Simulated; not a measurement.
# NMR crystallography of RbMnO₄: given against relaxed positions

Start: an entry of the Crystallography Open Database (COD), atoms as given.

Space group Pnma (No. 62); a = 9.5411, b = 5.7392, c = 7.6363 Å.

| site | Wyckoff | site symmetry | x | y | z |
| --- | --- | --- | --- | --- | --- |
| Rb | 4c | .m. | 0.3158 | 0.2500 | 0.6570 |
| Mn | 4c | .m. | 0.4410 | 0.2500 | 0.1973 |
| O9 | 4c | .m. | 0.5972 | 0.2500 | 0.1196 |
| O13 | 4c | .m. | 0.3264 | 0.2500 | 0.0447 |
| O17 | 8d | 1 | 0.4193 | 0.0232 | 0.3173 |

One atom of each set is listed.

Level of theory: DFT, PBE, plane waves and PAW, scalar-relativistic, 420 eV cutoff, Γ-centred 3×4×3 k-points, Fermi–Dirac smearing 0.02 eV.

The largest force at the start is 0.47 eV/Å. Relaxing the ions at fixed cell moves them by 0.013 Å at most (atom 13, O) and 0.010 Å rms. End positions:

Rb (0.3156, 0.2500, 0.6571)
Mn (0.4409, 0.2500, 0.1980)
O9 (0.5970, 0.2500, 0.1192)
O13 (0.3268, 0.2500, 0.0430)
O17 (0.4191, 0.0211, 0.3177)

```json
{"site": "Rb", "moved (Å)": "0.002", "first shell before": "12 O at 2.96–3.44 Å", "first shell after": "12 O at 2.95–3.44 Å", "V_zz before (10²¹ V/m²)": "2.30", "η before": "0.82"}
{"site": "Mn", "moved (Å)": "0.005", "first shell before": "4 O at 1.60–1.61 Å", "first shell after": "4 O at 1.61 Å", "V_zz before (10²¹ V/m²)": "-0.86", "η before": "0.50"}
{"site": "O9", "moved (Å)": "0.004", "first shell before": "1 Mn at 1.60 Å", "first shell after": "1 Mn at 1.61 Å", "V_zz before (10²¹ V/m²)": "4.30", "η before": "0.13"}
{"site": "O13", "moved (Å)": "0.013", "first shell before": "1 Mn at 1.60 Å", "first shell after": "1 Mn at 1.61 Å", "V_zz before (10²¹ V/m²)": "4.25", "η before": "0.14"}
{"site": "O17", "moved (Å)": "0.013", "first shell before": "1 Mn at 1.61 Å", "first shell after": "1 Mn at 1.61 Å", "V_zz before (10²¹ V/m²)": "4.73", "η before": "0.16"}
```

(1) What are V_zz and η after the relaxation?

Results:

(1) 

```
site  V_zz after  η after  change of V_zz
  Rb        2.38     0.82           +0.08
  Mn       -0.45     0.35           +0.41
  O9        4.29     0.10           -0.01
 O13        4.40     0.14           +0.15
 O17        4.78     0.15           +0.05
```

The largest change of V_zz is on Mn, from -0.86 to -0.45. In per cent, |V_zz| changes by +4 on Rb, -47 on Mn, 0 to +3 on O (all sites that start above 0.5).

Without spin–orbit coupling (the program notes it for Rb) the gradients can shift by some per cent, and by up to a factor of two, as the program warns.

Of two timed runs behind this (inputs of 24 atoms), the shorter needed 81 s of wall time and the longer 2.7 min, on one thread of Arm Neoverse V2. Launch command: `dft run input.yaml --threads 1 --pin off --max-ram 3072MiB --backend cpu --events-out ev --progress --plain --runs-dir out`. The hosts were shared, so the times are rough. The program was a development build.
